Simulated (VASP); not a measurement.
# KNbO₃: optical spectrum of independent particles, by functional and spin-orbit coupling

KNbO₃, Pm-3m (no. 221), 5 atoms in the cell.

| Functional | Spin-orbit coupling | ε at zero frequency, electronic | Refractive index at 1064 nm | Direct gap on the mesh (eV) | Time (s) |
|---|---|---|---|---|---|
| PBE | no | 6.56 | 2.66 | 2.17 | 14 |
| LDA | no | 6.77 | 2.71 | 2.09 | 13 |
| PBEsol | no | 6.70 | 2.69 | 2.12 | 13 |
| r2SCAN | no | 5.75 | 2.46 | 2.57 | 60 |
| SCAN | no | 5.76 | 2.46 | 2.57 | 58 |
| PBE | yes | 6.57 | 2.66 | 2.10 | 57 |

Limits: The pull between electron and hole is left out; the onset follows the functional's gap, which semilocal functionals usually make too small.

## Input of the first row

INCAR:
```
SYSTEM = KNbO3
  ALGO = Normal
  CSHIFT = 0.1
  EDIFF = 1E-7
  ENCUT = 460
  GGA = PE
  ISMEAR = 0
  KPAR = 4
  LASPH = .TRUE.
  LCHARG = .FALSE.
  LOPTICS = .TRUE.
  LWAVE = .TRUE.
  NBANDS = 48
  NEDOS = 2000
  PREC = Accurate
  SIGMA = 0.02
```

KPOINTS:
```
k-points
0
Gamma
  8 8 8
```

POSCAR:
```
KNbO3
1.0
    4.0291827800      0.0000000000      0.0000000000
    0.0000000000      4.0291827800      0.0000000000
    0.0000000000      0.0000000000      4.0291827800
Nb K O
1 1 3
Direct
    0.5000000000      0.5000000000      0.5000000000
    0.0000000000      0.0000000000      0.0000000000
    0.5000000000      0.5000000000      0.0000000000
    0.5000000000      0.0000000000      0.5000000000
    0.0000000000      0.5000000000      0.5000000000
```

Commands:
```
cat potpaw_PBE.64/Nb_sv/POTCAR potpaw_PBE.64/K_sv/POTCAR potpaw_PBE.64/O/POTCAR > POTCAR
mpirun -np 4 vasp_std > vasp.out
```

Changes of the last row against the first:
```
- NBANDS = 48
+ NBANDS = 96
+ LSORBIT = True
+ MAGMOM = 15*0
+ GGA_COMPAT = False
- mpirun -np 4 vasp_std > vasp.out
+ mpirun -np 4 vasp_ncl > vasp.out
```

VASP 6.6.1 took 14 s on 4 cores (Intel Xeon 6975P-C (Granite Rapids)), a shared host.
